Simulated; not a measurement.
Choice of functional: GdSe

```yaml
crystal:
  lattice:
    - [0.00000, 2.88550, 2.88550]
    - [2.88550, 0.00000, 2.88550]
    - [2.88550, 2.88550, 0.00000]
  atoms:
    - { symbol: Gd, position: [0.00000, 0.00000, 0.00000] }
    - { symbol: Se, position: [0.50000, 0.50000, 0.50000] }
```

Atom numbers follow the list: Gd1, Se2.

The cell is COD entry 9008640, as deposited and not checked against the literature; nothing was relaxed.

Semilocal functionals without a Hubbard term describe localised f shells poorly; where the shell is localised, the real material differs.

Other magnetic orders may lie lower; this is the state that the run reached.

No spin–orbit coupling, which matters for the heavy atoms here.

One fixed cell is solved with several functionals by LAPW (all electrons), scalar-relativistically. A positive pressure means that the functional wants a larger cell.

Settings: a Γ-centred 12×12×12 k mesh, Fermi–Dirac smearing of 0.05 eV, basis error target 0.25 meV/atom, spin-polarised from start moments Gd1 7 μB.

Problem. One of the runs gave P (GPa) = -2.66, spin moment on Gd1 (μB) = 6.78, lowest spin-up level at Γ above −25 eV, from the valence-band top or, without a gap, the Fermi level (eV) = -22.68. Which setting was it?
A. PBE
B. PBEsol
C. r²SCAN
D. LDA

Solution. D. The full set:
```
setting  P (GPa)  spin moment on Gd1 (μB)  lowest spin-up level at Γ above −25 eV, from the valence-band top or, without a gap, the Fermi level (eV)
    PBE     3.37                     6.81                                                                                                     -22.86
    LDA    -2.66                     6.78                                                                                                     -22.68
 PBEsol    -0.49                     6.81                                                                                                     -22.79
 r²SCAN     2.25                     7.03                                                                                                     -24.60
```

Run times: 4 timed runs behind this (inputs of 2 atoms) took 1.9 to 3.8 min of wall time each, on one thread of Arm Neoverse V1 (where recorded). Launch command: `dft run input.yaml --threads 1 --pin off --max-ram 3072MiB --backend cpu --events-out ev --progress --plain --runs-dir out`. Some hosts were shared with other jobs. The program was a development build.
